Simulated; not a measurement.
Q: Write an input for a full relaxation of cell and atoms of EuMg2Sb2 with PBE (scalar-relativistic), a cutoff of 420 eV (density cutoff 4 times that), a Γ-centred 6×6×4 mesh and Gaussian smearing of 0.05 eV, with collinear spin, starting moments 7.00, 0.00, 0.00, 0.00, 0.00 μB on the atoms in order. Stop at forces under 0.03 eV/Å and stress under 0.3 GPa, or after 60 steps. Forces, stress and eigenvalues are wanted, and also Löwdin populations. The structure:
```
CELL_PARAMETERS angstrom
4.7105984381 0.0000000000 0.0000000000
-2.3552992190 4.0794979143 0.0000000000
0.0000000000 0.0000000000 7.7496613181
ATOMIC_POSITIONS crystal
Eu 0.0000000000 0.0000000000 0.0000000000
Mg 0.3333333333 0.6666666667 0.6308000000
Mg 0.6666666667 0.3333333333 0.3692000000
Sb 0.6666666667 0.3333333333 0.7471000000
Sb 0.3333333333 0.6666666667 0.2529000000
```

A: 
```yaml
crystal:
  lattice:
    - [4.7105984381, 0.0, 0.0]
    - [-2.355299219, 4.0794979143, 0.0]
    - [0.0, 0.0, 7.7496613181]
  atoms:
    - { symbol: Eu, position: [0.0, 0.0, 0.0], spin: 7.0 }
    - { symbol: Mg, position: [0.3333333333, 0.6666666667, 0.6308] }
    - { symbol: Mg, position: [0.6666666667, 0.3333333333, 0.3692] }
    - { symbol: Sb, position: [0.6666666667, 0.3333333333, 0.7471] }
    - { symbol: Sb, position: [0.3333333333, 0.6666666667, 0.2529] }
basis:
  ecutwfc: 420
  ecutrho_ratio: 4
kpoints:
  mp_grid: { grid: [6, 6, 4] }
hamiltonian:
  xc: pbe
scf:
  occupations: { method: gaussian, width: 0.05 }
output:
  forces: true
  stress: true
  eigenvalues: true
  populations: true
magnetization:
  spin_polarized: true
relax:
  f_tol: 0.03
  max_steps: 60
  cell: { stress_tol: 0.3 }
```

Launched as:
```sh
dft run input.yaml --threads 4 --pin off --max-ram 7168MiB --backend cpu --events-out ev --progress --plain --runs-dir out
```

Run as written, it has 67 valence electrons, 2875 plane waves at Γ (in the final cell), 12 symmetry operations and 24 irreducible k-points; it took 35 SCF iterations in all. Cost: 26 s on 4 threads of Arm Neoverse V2, on a shared host, peak memory 0.67 GiB.

The chain of runs began from a cell as deposited in COD, expanded in volume.
